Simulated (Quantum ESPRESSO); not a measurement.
# LaSb (P4/mmm) in Quantum ESPRESSO: single point with PBE

Aim: the single point of LaSb with PBE.

Everything below comes from runs of Quantum ESPRESSO 7.5. Logs are shortened: lines on timing, memory, paths and dates and some standing lists are left out, and cuts for length are marked.

### 1 Starting point

Symmetry: P4/mmm, No. 123, tetragonal system. The conventional cell has a = 4.170 Å, b = 4.170 Å, c = 3.504 Å, α = 90.00°, β = 90.00°, γ = 90.00°. Around La (site symmetry 4/mmm) lie 8 Sb at 3.43 Å and 2 La at 3.50 Å. Sb (site symmetry 4/mmm) is surrounded by 8 La at 3.43 Å and 2 Sb at 3.50 Å.

The cell comes from a database or a generator and needn't be the stable form of this composition.

### 2 Single point, PBE

Input file run.py:

```python
import numpy as np
from ase.calculators.espresso import Espresso, EspressoProfile
from ase import Atoms

atoms = Atoms(['La', 'Sb'],
              cell=[[4.170496, 0.0, 0.0], [0.0, 4.170496, 0.0], [0.0, 0.0, 3.503707]],
              scaled_positions=[[0.0, 0.0, 0.0], [0.5, 0.5, 0.5]],
              pbc=True)

input_data = {
    'control': {'calculation': 'scf', 'prefix': 'pwscf', 'outdir': './tmp', 'tprnfor': True, 'tstress': True, 'disk_io': 'nowf'},
    'system': {'ecutwfc': 55.0, 'ecutrho': 440.0, 'nbnd': 20, 'occupations': 'smearing', 'smearing': 'fd', 'degauss': 0.00367493},
    'electrons': {'conv_thr': 4e-10, 'electron_maxstep': 120, 'mixing_beta': 0.5},
}
pseudopotentials = {'La': 'La.paw.z_11.atompaw.wentzcovitch.v1.2.upf', 'Sb': 'sb_pbe_v1.4.uspp.F.UPF'}
profile = EspressoProfile(command='pw.x', pseudo_dir='pseudo')
dft = Espresso(profile=profile, input_data=input_data, pseudopotentials=pseudopotentials, kpts=(7, 7, 8), koffset=(0, 0, 0))
atoms.calc = dft

print(f'energy {atoms.get_potential_energy():.8f} eV')
print('forces (eV/A)')
print(np.round(atoms.get_forces(), 6))
print('stress (eV/A^3, Voigt)')
print(np.round(atoms.get_stress(), 8))
print(f'Fermi level {dft.get_fermi_level():.4f} eV')
```

Potentials or basis: SSSP 1.3 efficiency PBE.

Command:

```sh
OMP_NUM_THREADS=1 python run.py
```

What it wrote:

```text
energy -8753.00917629 eV
forces (eV/A)
[[0. 0. 0.]
 [0. 0. 0.]]
stress (eV/A^3, Voigt)
[-0.00102007 -0.00102007  0.00158199 -0.         -0.         -0.        ]
Fermi level 12.1186 eV
```

espresso.pwi:

```text
&CONTROL
   calculation      = 'scf'
   tstress          = .true.
   tprnfor          = .true.
   outdir           = './tmp'
   prefix           = 'pwscf'
   disk_io          = 'nowf'
   pseudo_dir       = 'pseudo'
/
&SYSTEM
   nbnd             = 20
   ecutwfc          = 55.0
   ecutrho          = 440.0
   occupations      = 'smearing'
   degauss          = 0.00367493
   smearing         = 'fd'
   ntyp             = 2
   nat              = 2
   ibrav            = 0
/
&ELECTRONS
   electron_maxstep = 120
   conv_thr         = 4e-10
   mixing_beta      = 0.5
/
&IONS
/
&CELL
/
&FCP
/
&RISM
/
ATOMIC_SPECIES
La 138.90547 La.paw.z_11.atompaw.wentzcovitch.v1.2.upf
Sb 121.76 sb_pbe_v1.4.uspp.F.UPF

K_POINTS automatic
7 7 8  0 0 0

CELL_PARAMETERS angstrom
4.17049600000000 0.00000000000000 0.00000000000000
0.00000000000000 4.17049600000000 0.00000000000000
0.00000000000000 0.00000000000000 3.50370700000000

ATOMIC_POSITIONS angstrom
La 0.0000000000 0.0000000000 0.0000000000  
Sb 2.0852480000 2.0852480000 1.7518535000
```

espresso.pwo:

```text
This program is part of the open-source Quantum ESPRESSO suite
     for quantum simulation of materials; please cite
         "P. Giannozzi et al., J. Phys.:Condens. Matter 21 395502 (2009);
         "P. Giannozzi et al., J. Phys.:Condens. Matter 29 465901 (2017);
         "P. Giannozzi et al., J. Chem. Phys. 152 154105 (2020);
     in publications or presentations arising from this work. More details at

Warning: card &CELL ignored
Warning: card &FCP ignored
Warning: card &RISM ignored

     file La.paw.z_11.atompaw.wentzcovitch.v1.2.upf: wavefunction(s)  6S 0P 5D 0D 4F 0F renormalized
     Message from routine setup:
     using ibrav=0 with symmetry is DISCOURAGED, use correct ibrav instead

     G-vector sticks info
     --------------------
     sticks:   dense  smooth     PW     G-vecs:    dense   smooth      PW
     Sum        2185    1093    325                64181    22691    3701

     Using Slab Decomposition

     bravais-lattice index     =            0
     lattice parameter (alat)  =       7.8811  a.u.
     unit-cell volume          =     411.2442 (a.u.)^3
     number of atoms/cell      =            2
     number of atomic types    =            2
     number of electrons       =        26.00
     number of Kohn-Sham states=           20
     kinetic-energy cutoff     =      55.0000  Ry
     charge density cutoff     =     440.0000  Ry
     scf convergence threshold =      4.0E-10
     mixing beta               =       0.5000
     number of iterations used =            8  plain     mixing
     Exchange-correlation=  SLA  PW   PBX  PBC
                           (   1   4   3   4   0   0   0)

     celldm(1)=   7.881095  celldm(2)=   0.000000  celldm(3)=   0.000000
     celldm(4)=   0.000000  celldm(5)=   0.000000  celldm(6)=   0.000000

     crystal axes: (cart. coord. in units of alat)
               a(1) = (   1.000000   0.000000   0.000000 )
               a(2) = (   0.000000   1.000000   0.000000 )
               a(3) = (   0.000000   0.000000   0.840118 )

     reciprocal axes: (cart. coord. in units 2 pi/alat)
               b(1) = (  1.000000  0.000000  0.000000 )
               b(2) = (  0.000000  1.000000  0.000000 )
               b(3) = (  0.000000  0.000000  1.190310 )

     PseudoPot. # 1 for La read from file:
     La.paw.z_11.atompaw.wentzcovitch.v1.2.upf
     Pseudo is Projector augmented-wave + core cor, Zval = 11.0
     Generated using ATOMPAW code
     Shape of augmentation charge: BESSEL
     Using radial grid of 1101 points,  8 beta functions with:
                l(1) =   0
                l(2) =   0
                l(3) =   1
                l(4) =   1
                l(5) =   2
                l(6) =   2
                l(7) =   3
                l(8) =   3
     Q(r) pseudized with 0 coefficients

     PseudoPot. # 2 for Sb read from file:
     sb_pbe_v1.4.uspp.F.UPF
     Pseudo is Ultrasoft + core correction, Zval = 15.0
     Generated by new atomic code, or converted to UPF format
     Using radial grid of  891 points,  6 beta functions with:
                l(1) =   0
                l(2) =   0
                l(3) =   1
                l(4) =   1
                l(5) =   2
                l(6) =   2
     Q(r) pseudized with  8 coefficients,  rinner =    1.350   1.350   1.350
                                                       1.350   1.350

     atomic species   valence    mass     pseudopotential
     La               11.00   138.90547     La( 1.00)
     Sb               15.00   121.76000     Sb( 1.00)

     16 Sym. Ops., with inversion, found

   Cartesian axes

     site n.     atom                  positions (alat units)
         1        La     tau(   1) = (   0.0000000   0.0000000   0.0000000  )
         2        Sb     tau(   2) = (   0.5000000   0.5000000   0.4200588  )

     number of k points=    50  Fermi-Dirac smearing, width (Ry)=  0.0037
                       cart. coord. in units 2pi/alat
        k(    1) = (   0.0000000   0.0000000   0.0000000), wk =   0.0051020
        k(    2) = (   0.0000000   0.0000000   0.1487887), wk =   0.0102041
        k(    3) = (   0.0000000   0.0000000   0.2975774), wk =   0.0102041
        k(    4) = (   0.0000000   0.0000000   0.4463661), wk =   0.0102041
        k(    5) = (   0.0000000   0.0000000  -0.5951548), wk =   0.0051020
        k(    6) = (   0.0000000   0.1428571   0.0000000), wk =   0.0204082
[... 42 lines left out ...]
        k(   49) = (   0.4285714   0.4285714   0.4463661), wk =   0.0408163
        k(   50) = (   0.4285714   0.4285714  -0.5951548), wk =   0.0204082

     Dense  grid:    64181 G-vectors     FFT dimensions: (  54,  54,  45)

     Smooth grid:    22691 G-vectors     FFT dimensions: (  40,  40,  32)

     Initial potential from superposition of free atoms

     starting charge      24.9915, renormalised to      26.0000

     negative rho (up, down):  4.841E-05 0.000E+00
     Starting wfcs are   41 randomized atomic wfcs

     Self-consistent Calculation

     iteration #  1     ecut=    55.00 Ry     beta= 0.50
     Davidson diagonalization with overlap
     ethr =  1.00E-02,  avg # of iterations =  2.0

     negative rho (up, down):  1.299E-04 0.000E+00

     total energy              =    -643.25254519 Ry
     estimated scf accuracy    <       0.37300466 Ry

     iteration #  2     ecut=    55.00 Ry     beta= 0.50
     Davidson diagonalization with overlap
     ethr =  1.43E-03,  avg # of iterations =  2.1

     negative rho (up, down):  1.724E-04 0.000E+00

     total energy              =    -643.32173468 Ry
     estimated scf accuracy    <       0.03750984 Ry
[... 7 lines left out ...]
     total energy              =    -643.33349991 Ry
     estimated scf accuracy    <       0.00333486 Ry

     iteration #  4     ecut=    55.00 Ry     beta= 0.50
     Davidson diagonalization with overlap
     ethr =  1.28E-05,  avg # of iterations =  7.7

     negative rho (up, down):  1.026E-04 0.000E+00

     total energy              =    -643.33427184 Ry
     estimated scf accuracy    <       0.00050127 Ry

     iteration #  5     ecut=    55.00 Ry     beta= 0.50
     Davidson diagonalization with overlap
     c_bands:  1 eigenvalues not converged
     ethr =  1.93E-06,  avg # of iterations =  7.5

     negative rho (up, down):  1.021E-04 0.000E+00

     total energy              =    -643.33435659 Ry
     estimated scf accuracy    <       0.00004133 Ry

     iteration #  6     ecut=    55.00 Ry     beta= 0.50
     Davidson diagonalization with overlap
     ethr =  1.59E-07,  avg # of iterations =  2.7

     negative rho (up, down):  1.015E-04 0.000E+00

     total energy              =    -643.33436260 Ry
     estimated scf accuracy    <       0.00000305 Ry

     iteration #  7     ecut=    55.00 Ry     beta= 0.50
     Davidson diagonalization with overlap
     ethr =  1.17E-08,  avg # of iterations =  5.3
[... 15 lines left out ...]
     iteration #  9     ecut=    55.00 Ry     beta= 0.50
     Davidson diagonalization with overlap
     ethr =  3.26E-10,  avg # of iterations =  5.5

     negative rho (up, down):  9.843E-05 0.000E+00

     total energy              =    -643.33436473 Ry
     estimated scf accuracy    <       0.00000001 Ry

     iteration # 10     ecut=    55.00 Ry     beta= 0.50
     Davidson diagonalization with overlap
     ethr =  5.11E-11,  avg # of iterations =  4.0

     negative rho (up, down):  9.815E-05 0.000E+00

     End of self-consistent calculation

          k = 0.0000 0.0000 0.0000 (  2835 PWs)   bands (ev):

   -20.9396 -16.4627 -16.4205 -16.4205 -16.3534 -16.3443  -4.5698  -4.5698
    -4.0029   1.9035  11.0824  11.2091  11.5166  11.5166  13.3719  13.7362
    13.7362  13.9789  14.0594  14.6181

          k = 0.0000 0.0000 0.1488 (  2835 PWs)   bands (ev):

   -20.9196 -16.4557 -16.4227 -16.4227 -16.3532 -16.3441  -4.5443  -4.5443
    -4.2281   2.1196  11.2129  11.2995  11.4432  11.4432  12.7792  13.7258
    13.7259  13.9445  14.0060  14.3822

          k = 0.0000 0.0000 0.2976 (  2828 PWs)   bands (ev):

   -20.8709 -16.4386 -16.4281 -16.4281 -16.3527 -16.3435  -4.7254  -4.4818
    -4.4818   2.6941   9.9243  11.1874  11.1874  11.5829  13.2801  13.7373
    13.7373  13.8263  13.9219  14.2542
[... 271 lines left out ...]
          k = 0.4286 0.4286 0.4464 (  2826 PWs)   bands (ev):

   -20.7864 -16.4358 -16.4354 -16.4177 -16.3563 -16.3331  -5.0214  -4.6688
    -4.6632   3.9274   8.5224   8.6607   9.1188  13.7514  13.7749  13.8039
    14.0207  14.0717  14.0743  14.1592

          k = 0.4286 0.4286-0.5952 (  2840 PWs)   bands (ev):

   -20.7659 -16.4382 -16.4377 -16.4105 -16.3570 -16.3329  -5.1844  -4.6335
    -4.6283   4.2957   8.0330   8.4811   8.7157  13.7896  13.8258  13.8474
    14.0029  14.1124  14.1218  14.1353

     the Fermi energy is    12.1186 ev

!    total energy              =    -643.33436473 Ry
     estimated scf accuracy    <          3.4E-10 Ry
     smearing contrib. (-TS)   =      -0.00080792 Ry
     internal energy E=F+TS    =    -643.33355681 Ry

     The total energy is F=E-TS. E is the sum of the following terms:
     one-electron contribution =     -81.67845609 Ry
     hartree contribution      =      56.60351473 Ry
     xc contribution           =     -57.30383536 Ry
     ewald contribution        =    -167.34909789 Ry
     one-center paw contrib.   =    -393.60568221 Ry

     convergence has been achieved in  10 iterations

     negative rho (up, down):  9.815E-05 0.000E+00

     Forces acting on atoms (cartesian axes, Ry/au):

     atom    1 type  1   force =     0.00000000    0.00000000    0.00000000
     atom    2 type  2   force =     0.00000000    0.00000000    0.00000000

     Total force =     0.000000     Total SCF correction =     0.000000

     Computing stress (Cartesian axis) and pressure

     negative rho (up, down):  9.815E-05 0.000E+00
          total   stress  (Ry/bohr**3)                   (kbar)     P=        0.25
   0.00001111   0.00000000   0.00000000            1.64        0.00        0.00
   0.00000000   0.00001111   0.00000000            0.00        1.64        0.00
   0.00000000   0.00000000  -0.00001723            0.00        0.00       -2.53

=------------------------------------------------------------------------------=
   JOB DONE.
=------------------------------------------------------------------------------=
```

Run time: 54 s. Hardware: 1 thread of Intel Xeon 6975P-C (Granite Rapids), shared host; peak memory 0.69 GiB.

Results:

```
Free energy            : -8753.0099 eV
Pressure               : 0.0 GPa
Band gap on the k mesh : none (metal or under the smearing width)
```

Stress tensor (GPa, compression positive):
```
 0.16  0.00  0.00
 0.00  0.16  0.00
 0.00  0.00 -0.25
```

The run has no spin-orbit coupling, so splittings on La, Sb are missing.
